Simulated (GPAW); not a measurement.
A run of GPAW 26.7.0:

Contents of run.py:

```python
from ase.filters import FrechetCellFilter
from ase.io import read, write
from ase.optimize import BFGS
from ase.units import GPa
from gpaw import GPAW, PW, setup_paths

setup_paths.insert(0, '.')

atoms = read('POSCAR')

calc = GPAW(mode=PW(600),
            xc='PBEsol',
            kpts={'size': (8, 8, 8), 'gamma': True},
            occupations={'name': 'fermi-dirac', 'width': 0.05},
            nbands=11,
            convergence={'density': 1e-05, 'forces': 0.0001},
            maxiter=150,
            txt='gpaw.txt')
atoms.calc = calc
opt = BFGS(FrechetCellFilter(atoms, scalar_pressure=30 * GPa), trajectory='relax.traj', logfile='-')
done = opt.run(fmax=0.02, steps=60)
calc.write('gs.gpw')
write('result.traj', atoms)
print('Converged:', done)
print('Cell:', atoms.cell.cellpar().round(4))
print('Volume:', round(atoms.get_volume(), 4))
print(atoms.get_scaled_positions().round(5))
```

POSCAR

```
AlP
1.0
    0.0000000000      2.7255000000      2.7255000000
    2.7255000000      0.0000000000      2.7255000000
    2.7255000000      2.7255000000      0.0000000000
P Al
1 1
Direct
    0.7500000000      0.7500000000      0.7500000000
    0.0000000000      0.0000000000      0.0000000000
```

Potentials or basis: PAW data sets generated in the run's folder for this functional, pw.

Launch:

```console
$ gpaw-setup -f PBEsol Al P
$ OMP_NUM_THREADS=1 python run.py
```

Hardware: 1 thread of Intel(R) Xeon(R) Processor @ 2.70GHz (shared host).

Estimate the wall time of this run.

Run time: 50 s on 1 thread of Intel(R) Xeon(R) Processor @ 2.70GHz (shared host), peak memory 0.18 GiB. Counts: scf iterations 47, plane waves 1365, bands 11, k points 29, ion steps 5.
